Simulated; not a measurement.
## ZrTiN2: the effect of Hubbard term

ZrTiN2:

```xyz
4
Lattice="3.1587 0.0000 0.0000 0.0000 3.1587 0.0000 0.0000 0.0000 4.4597" Properties=species:S:1:pos:R:3 pbc="T T T"
Zr    0.0000    0.0000    0.0000
Ti    1.5794    1.5794    2.2298
N     1.5794    1.5794    0.0000
N     0.0000    0.0000    2.2298
```

The cell comes from a database or a generator and needn't be the stable form of this composition.

Alike in all runs:

```yaml
Program: an electronic-structure code
Task: projected density of states
Functional: PBEsol
Potentials_or_basis: built-in PAW
Cutoff: "420 eV (not typed: the program's choice for these potentials)"
k_mesh: 8 × 8 × 6
Occupations: fermi-dirac, width 0.05 eV
Spin: no spin polarisation
Hubbard_projectors: ortho-atomic (the default)
Double_counting: fll (the default)
```

Task: One run gave: pressure -0.7 GPa. Which Hubbard term did it use?
A. Ti d U = 3 eV, Zr d U = 3 eV
B. Ti d U = 6 eV, Zr d U = 6 eV
C. none
D. Ti d U = 4 eV, Zr d U = 4 eV
E. Ti d U = 5 eV, Zr d U = 5 eV

Result: B.

| Hubbard term | pressure (GPa) |
| --- | --- |
| none | -9.9 |
| Ti d U = 1 eV, Zr d U = 1 eV | -8.7 |
| Ti d U = 2 eV, Zr d U = 2 eV | -7.4 |
| Ti d U = 3 eV, Zr d U = 3 eV | -6.1 |
| Ti d U = 4 eV, Zr d U = 4 eV | -4.5 |
| Ti d U = 5 eV, Zr d U = 5 eV | -2.9 |
| Ti d U = 6 eV, Zr d U = 6 eV | -0.7 |
| Ti d U = 8 eV, Zr d U = 8 eV | 4.4 |

Caveats: the PAW data sets come from PBE, with cores solved anew for the run's functional, which leaves a small shift of forces and pressure; the density of states is complete only up to the lowest level of the last band computed; U without spin polarisation on a metal has little footing (some runs).

Cost: 8 timed runs behind this (inputs of 4 atoms) took 1.8 to 3.1 s of wall time each (median 3 s), on 2 threads of AMD EPYC 9R45 (Zen 5). Launch command: `dft run input.yaml --threads 2 --pin off --max-ram 5632MiB --backend cpu --events-out ev --progress --plain --runs-dir out`. The hosts were shared with other jobs. The program was a development build.
